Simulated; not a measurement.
This script for a calculation of the elastic constants of GaSb, space group Immm with the program through its Python package holds a mistake.

`elastic_gasb.py`
```python
import dft as az
import numpy as np

cell = (
    az.Lattice.of((-1.555901, 2.675003, 2.893313), (1.555901, -2.675003, 2.893313), (1.555901, 2.675003, -2.893313))
    .atom("Ga", (0.0, 0.0, 0.0))
    .atom("Sb", (0.5, 0.5, 0.0))
)

base = cell.calculation()
base = base.functional(az.Functional.LDA)
base = base.occupations("fixed")
base = base.kpoints(8, 8, 8)
out = base.elastic("clamped_ion").run(threads=1, backend="cpu")
elastic = out.elastic

print(np.array2string(np.round(elastic.c_gpa, 1) + 0.0, suppress_small=True))
print("Voigt stress of the unstrained cell (GPa, tension positive):", np.round(elastic.sigma0_gpa, 3) + 0.0)
print("smallest eigenvalue of C:", round(elastic.stability.min_eigenvalue_gpa, 1), "GPa; tensor positive definite:", elastic.stability.min_eigenvalue_gpa > 0)
if elastic.stability.min_eigenvalue_gpa > 0:
    for name, value in elastic.moduli.to_plain().items():
        print(f"{name:14s} {value:9.3f}")
```

`python elastic_gasb.py` gives:
```text
DeckWarning: basis.ecutwfc = 420 eV, auto-derived from the records' recommended cutoffs: set by Ga (normal level)
RunWarning: iter 1: σ=0 fill of 14 bands saw a band overlap (occupied 11.4078 eV > unoccupied 7.2507 eV) — on an unconverged iterate often a transient of an unconverged empty band; one that stands at the close is told there (band_overlap_at_count); if the run fails to converge, the spectrum is likely genuinely metallic at σ=0 — use a smearing of finite width or the tetrahedron method (which not every kind of run takes: see the entry of scf.occupations.method in the input reference), with at least one empty band (raise scf.n_extra_bands, or leave it out; where the count is already the smallest k-point's plane-wave count, raise basis.ecutwfc first)
RunWarning: the bands overlap at the fill by count (14 filled at each k-point of a channel): the highest filled level, 11.440019 eV at k-index 66, stands 4.1711 eV over the lowest empty one, 7.268939 eV at k-index 82, so that a fill of the lowest levels lies lower and no gap is reported. A metal, or a carrier in a host's bands, wants a smearing of finite width or the tetrahedron method (`scf.occupations.method`). A defect's level that its images broaden is meant whole, and this fill is then the right one; a shifted mesh or single k-points narrow the overlap
Traceback (most recent call last):
  File "elastic_gasb.py", line 14, in <module>
    out = base.elastic("clamped_ion").run(threads=1, backend="cpu")
  ...
dft.NonConvergedError: elastic constants: the member of strain η1, δ = -4.0e-3 was refused. The lowest bands are filled with no smearing (scf.occupations.method: fixed, or a scf.occupations.width too small to smear), and the least direct gap between the highest filled and the lowest empty band is narrow for the strain: 2.245e-2 eV in the unstrained reference solve (k-index 82) and 2.058e-2 eV here (k-index 82), together less than 15 eV times the strain. Bands that move against each other that fast can have crossed between the two solves and moved apart again, which the two gaps do not show; the elastic constants would then depend on elastic.amplitude. Either make elastic.amplitude more than 3 times smaller, tighten scf.convergence.dr2_threshold (unset: the batch's own, tighter default), and check that a still smaller elastic.amplitude gives the same result; or set scf.occupations.method: fermi_dirac with scf.occupations.width left out (that changes the method: the result is a smeared one, and can differ much where the gap is narrow; this check is not made under a smearing, and the result can still depend on the amplitude or on the k-point mesh: how to check it, for each kind of [...]
The last result that the run could keep is in <dir> where next_state_free_energy_ev on a file's second line is a number, the run has left its state, where lower_state_in_no_save there is true it has gone on to a lower one that no save has, where lower_state_not_kept there is true it has shown a lower one that it does not keep, where withdrawn there is true it has taken that telling back, where relaxation_convergence_pending there is true the relaxation had not been seen to end on it, where checkpoint_pending there is true a resume need not go on from it, and where ended_on there is non_converged, with further_exchange_loops ahead (goes_on_to, as later_telling there has it, where it stands), the run gives no result, that one neither; one whose goes_on_to is unconverged_end is of a structure not shown to be relaxed.
```
(Warnings from the package without file and line, shortened, repeats left out; library frames cut from the traceback.)

Find the fault and give the corrected script.

The fault: fixed occupations, though the bands overlap at this level of theory. The correction:

Script `elastic_gasb.py`:
```python
import dft as az
import numpy as np

cell = (
    az.Lattice.of((-1.555901, 2.675003, 2.893313), (1.555901, -2.675003, 2.893313), (1.555901, 2.675003, -2.893313))
    .atom("Ga", (0.0, 0.0, 0.0))
    .atom("Sb", (0.5, 0.5, 0.0))
)

base = cell.calculation()
base = base.functional(az.Functional.LDA)
base = base.occupations("fermi_dirac", width=0.1)
base = base.kpoints(8, 8, 8)
out = base.elastic("clamped_ion").run(threads=1, backend="cpu")
elastic = out.elastic

print(np.array2string(np.round(elastic.c_gpa, 1) + 0.0, suppress_small=True))
print("Voigt stress of the unstrained cell (GPa, tension positive):", np.round(elastic.sigma0_gpa, 3) + 0.0)
print("smallest eigenvalue of C:", round(elastic.stability.min_eigenvalue_gpa, 1), "GPa; tensor positive definite:", elastic.stability.min_eigenvalue_gpa > 0)
if elastic.stability.min_eigenvalue_gpa > 0:
    for name, value in elastic.moduli.to_plain().items():
        print(f"{name:14s} {value:9.3f}")
```

The mended script runs so:

```console
$ python elastic_gasb.py
DeckWarning: basis.ecutwfc = 420 eV, auto-derived from the records' recommended cutoffs: set by Ga (normal level)
[[101.   30.6  15.7   0.    0.    0. ]
 [ 26.9  70.4  19.7   0.    0.    0. ]
 [ 11.7  19.4  91.7   0.    0.    0. ]
 [  0.    0.    0.   32.4   0.    0. ]
 [  0.    0.    0.    0.   20.9   0. ]
 [  0.    0.    0.    0.    0.   11.3]]
Voigt stress of the unstrained cell (GPa, tension positive): [1.908 5.622 5.917 0.    0.    0.   ]
smallest eigenvalue of C: 11.3 GPa; tensor positive definite: True
k_voigt_gpa       42.998
k_reuss_gpa       42.397
k_hill_gpa        42.698
g_voigt_gpa       26.328
g_reuss_gpa       21.660
g_hill_gpa        23.994
youngs_gpa        60.627
poisson            0.263
```
(Warnings from the package without file and line.)

Notes:
- A positive definite tensor excludes instabilities under uniform strain alone; phonons elsewhere in the zone can still be imaginary.
- The cell stands under -4.5 GPa at these settings.
- The cell stands under an uneven stress, so these stress-strain coefficients aren't symmetric, and eigenvalues smaller than that stress decide nothing.
- These are clamped-ion constants: where atoms have free coordinates under strain, the relaxed-ion ones can be far smaller or negative, so this tensor doesn't settle whether the crystal is stable.
- This cell is a computed structure, which may not be the phase found in nature.
- The constants belong to the cell that was strained; where it wasn't relaxed first it may be under stress.
- Wall time of the script: 2.6 min on 1 thread of Arm Neoverse V2, on a shared host, peak memory 0.51 GiB.
